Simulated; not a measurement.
# Li2PtF6: a ladder of calculations

Cell of run 1: a refined structure from the COD.

Space group P4_2/mnm (No. 136); a = 4.6427, c = 9.1234 Å.

| site | Wyckoff | site symmetry | x | y | z |
| --- | --- | --- | --- | --- | --- |
| Li | 4e | 2.mm | 0.5000 | 0.5000 | 0.1620 |
| Pt | 2a | m.mm | 0.0000 | 0.0000 | 0.0000 |
| F7 | 8j | ..m | 0.1939 | 0.1939 | 0.1599 |
| F15 | 4g | m.2m | 0.7042 | 0.2958 | 0.0000 |

One atom of each set is listed.

Relaxed positions (PBE, cell held):

Li (0.5000, 0.5000, 0.1631)
Pt (0.0000, 0.0000, 0.0000)
F7 (0.1944, 0.1944, 0.1631)
F15 (0.7020, 0.2980, 0.0000)

All runs are DFT with the program (plane waves and PAW, scalar-relativistic unless spin–orbit coupling is named, Γ-centred meshes, Fermi–Dirac smearing where given) in this cell.

Run 1: PBE, atoms as given; 420 eV, 5×5×3 k-points, smearing 0.02 eV.
Run 2: PBE, atoms relaxed; 420 eV, 5×5×3 k-points, smearing 0.02 eV.
Run 3: r2SCAN, at the relaxed atoms; 500 eV, 5×5×3 k-points, smearing 0.02 eV.

```csv
run,Pt V_zz (η),F7 V_zz (η),F15 V_zz (η)
1,-4.04 (0.25),21.2 (0.20),21.6 (0.17)
2,4.47 (0.61),21.6 (0.20),21.8 (0.16)
3,?,?,?
```

V_zz in 10²¹ V/m²; 3 of the 4 sets of like atoms are followed.

Q: Estimate the row of run 3.

A: Pt: 3.17 (0.39); F7: 21.6 (0.19); F15: 21.6 (0.15). It lies nearest to run 2, from whose tensors on these sites it differs by 1.40 at most (largest principal value of the difference, on Pt). Taken one at a time, the positions of the atoms (as given or relaxed) move the tensors on these sites by up to 2.39 (largest principal value of the change, on Pt), the functional (r2SCAN with its higher cutoff) by 1.40 (Pt). On some sites the largest principal value moves to another axis from run to run, and the sign of V_zz can flip with it.

Leaving out spin–orbit coupling shifts gradients on Pt by a few per cent, and by more where contributions nearly cancel. With these PAW files V_zz is typically within 2 to 3 % of all-electron values, but misses above 10 % occur on Pt. In runs 1, 3 the atoms aren't at the calculated equilibrium (largest force 0.58, 0.31 eV/Å). The cell isn't the equilibrium one in run 1 (calculated pressure 6 GPa), and the entry's cell may itself be off.

Timing: 3 timed runs behind this (inputs of 18 atoms) took 8.5 to 22 s of wall time each, on one thread of AMD EPYC 9R14 (Zen 4). Launch command: `dft run input.yaml --threads 1 --pin off --max-ram 2560MiB --backend cpu --events-out ev --progress --plain --runs-dir out`. The hosts were shared with other jobs. The program was a development build.
